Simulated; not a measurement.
A plane-wave DFT run (scalar-relativistic PAW potentials unless the input names others): input and command.

```yaml
crystal:
  lattice:
    - [4.3114482944, 0.0, 0.0]
    - [-2.1557241472, 3.7338237501, 0.0]
    - [0.0, 0.0, 5.6685805105]
  atoms:
    - { symbol: Al, position: [0.3333333333, 0.6666666667, 0.000683] }
    - { symbol: Al, position: [0.6666666667, 0.3333333333, 0.500683] }
    - { symbol: As, position: [0.3333333333, 0.6666666667, 0.375317] }
    - { symbol: As, position: [0.6666666667, 0.3333333333, 0.875317] }
basis:
  ecutwfc: "40 Ry/bohr"
kpoints:
  mp_grid: { grid: [12, 12, 6] }
hamiltonian:
  xc: lda
scf:
  occupations: { method: gaussian, width: 0.05 }
  max_iter: 75
output:
  forces: true
  eigenvalues: true
  stress: true
```

```bash
dft run input.yaml --threads 1 --pin off --max-ram 2560MiB --backend cpu --events-out ev --progress --plain --runs-dir out
```

Q: What will the program do with this input?

A: The program refuses it, because of a cutoff in the wrong unit (basis.ecutwfc: 420 → "40 Ry/bohr"). With the sound run's settings it is accepted.

Abridged log:
```
Error: YAML parse error: error: line 12 column 12: unknown unit factor `Ry/bohr`
  --> <input>:12:12
   |
10 |     - { symbol: As, position: [0.6666666667, 0.3333333333, 0.875317] }
11 | basis:
12 |   ecutwfc: "40 Ry/bohr"
   |            ^ unknown unit factor `Ry/bohr`
13 | kpoints:
14 |   mp_grid: { grid: [12, 12, 6] }
   |
```